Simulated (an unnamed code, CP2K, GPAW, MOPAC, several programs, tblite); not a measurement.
**Many methods on one cell: CaC₂ (I4/mmm)**

CaC₂ (I4/mmm) from a database structure, relaxed with r2SCAN in the unnamed code, was computed with several methods. Space group I4/mmm (No. 139), tetragonal; a = 3.867 Å, c = 6.393 Å in the conventional setting, 15.93 Å³ an atom. Around Ca lie 10 C at 2.57–2.80 Å; around C lie 1 C at 1.25 Å and 5 Ca at 2.57–2.80 Å. The values are computed, spin-unpolarised, and not measurements.

```cif
data_structure
_symmetry_space_group_name_H-M 'I4/mmm'
_symmetry_Int_Tables_number 139
_cell_length_a 3.8665
_cell_length_b 3.8665
_cell_length_c 6.3929
_cell_angle_alpha 90.000
_cell_angle_beta 90.000
_cell_angle_gamma 90.000
_cell_volume 95.57
loop_
_atom_site_label
_atom_site_type_symbol
_atom_site_symmetry_multiplicity
_atom_site_Wyckoff_symbol
_atom_site_fract_x
_atom_site_fract_y
_atom_site_fract_z
_atom_site_occupancy
Ca1 Ca 2 a 0.00000 0.00000 0.00000 1
C1 C 4 e 0.50000 0.50000 0.09791 1
```

Gaps and times are for a single point on this cell; volume and bulk modulus come from each method's own relaxation or energy curve at fixed shape, which is too stiff where a cell has free coordinates or axes. Times are rough, from shared hosts (Arm Neoverse V2), and each method has its own mesh and cell size. A double dagger marks a value from a curve with shape and coordinates held. PM6 (MOPAC): levels, charges or heat of formation failed a check of plausibility, so no values are given. A star marks a curve whose lowest point is an end point. PM6 (MOPAC), PM7 (MOPAC), GFN1-xTB (tblite), GFN2-xTB (tblite) treat a cluster of cells at its zone centre, which samples few k points: where these miss a band edge, the gap comes out too large for that reason alone. Gaps from k meshes are read at a limited set of points (mesh, symmetry points, PBE's band edges), so each method's own least gap may be somewhat smaller. xTB and the PM methods were fitted mostly to molecules, and can miss a solid's gap by electronvolts. Minimal bases can be far off for gaps. GLLB-SC's gap includes the derivative discontinuity. d marks a direct gap, i an indirect one (no mark: not told apart), a dash a value that wasn't computed or didn't pass its checks.

```
                              method              kind  gap (eV)  own volume (Å³/atom)  bulk modulus (GPa)  atoms computed  processor time
light PBE (260 eV and a coarse mesh)  light plane-wave    1.25 i                     –                   –               3          0.62 s
                                 PBE         semilocal    1.34 i                 16.12                 93‡               3             4 s
                         PM7 (MOPAC)    semi-empirical      8.79                     –                   –             108               –
                         PM6 (MOPAC)    semi-empirical         –                     –                   –             108               –
                   GFN1-xTB (tblite)     tight binding      0.88                15.20‡                 90‡             108               –
                      PBE/SZV (CP2K)       small basis    2.07 i                16.58‡                102‡               3               –
                              r2SCAN         semilocal    1.66 i                 15.93                 99‡               3           8.8 s
                   GFN2-xTB (tblite)     tight binding      1.32               14.18*‡                82*‡             108               –
                      GLLB-SC (GPAW)   model potential      3.12                     –                   –               3               –
                     PBE/DZVP (CP2K)       small basis    1.24 i                16.12‡                 97‡               3               –
```

Against r2SCAN (1.66 eV) and with closed or daggered gaps left aside, the nearest gap at the points sampled is that of PBE (-0.32 eV) and the farthest that of PM7 (MOPAC) (+7.13 eV). r2SCAN is only a yardstick of convenience: semilocal gaps usually lie below measured ones, which GLLB-SC and hybrids aim to mend.

Volumes against r2SCAN's: PBE +1.2 %.

Runs without a result: PBE/single zeta (GPAW) (single point).
